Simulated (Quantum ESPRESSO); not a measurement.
The system is MnPt3.

```
Pt Mn
1.0
     3.90000    0.00000    0.00000
     0.00000    3.90000    0.00000
     0.00000    0.00000    3.90000
Pt Mn
3 1
Direct
  0.50000 0.50000 0.00000
  0.50000 0.00000 0.50000
  0.00000 0.50000 0.50000
  0.00000 0.00000 0.00000
```

```yaml
Program: Quantum ESPRESSO 7.5
Task: relaxation of cell and atoms
Functional: PBEsol
Dispersion: rVV10
Potentials_or_basis: GBRV 1.5 PBEsol
Cutoff: 612 eV
Density_cutoff: 4898 eV
k_mesh: 3 × 3 × 3
Occupations: fermi-dirac, width 0.05 eV
Spin: collinear spin, ferromagnetic start
Starting_moments: "[0.0, 0.0, 0.0, 4.0] μB"
```

At the start: pressure -12.6 GPa; volume 14.83 Å³/atom.

Where does the relaxation end?

Over 4 steps the energy falls by 27.5 meV/atom and the volume is 14.11 Å³/atom (-4.9 %); space group Pm-3m (No. 221, to 0.05 Å); moment 4.39 μB per cell.

Step by step:
```
step  energy change (eV)  largest force (eV/Å)  pressure (GPa)  volume (Å³)
   1              0.0000                0.0000          -12.63        59.32
   2             -0.0491                0.0000           -9.80        58.58
   3             -0.1090                0.0000            0.95        56.22
   4             -0.1100                0.0000           -0.05        56.42
```

Final structure:
```yaml
crystal:
  lattice:
    - [3.83542, 0.00000, 0.00000]
    - [0.00000, 3.83542, 0.00000]
    - [0.00000, 0.00000, 3.83542]
  atoms:
    - { symbol: Pt, position: [0.50000, 0.50000, 0.00000] }
    - { symbol: Pt, position: [0.50000, 0.00000, 0.50000] }
    - { symbol: Pt, position: [0.00000, 0.50000, 0.50000] }
    - { symbol: Mn, position: [0.00000, 0.00000, 0.00000] }
```

Caveat: the k mesh is coarse (spacing up to 0.54 Å⁻¹), so the values aren't converged; rVV10's parameter b was fitted to another functional; pairwise dispersion overbinds metals, which lowers pressure and volume.

Time and hardware: the Quantum ESPRESSO run behind this (4 atoms in its input) needed 69 s of wall time on 2 MPI ranks of Arm Neoverse V2. The host was shared, so the time is rough.
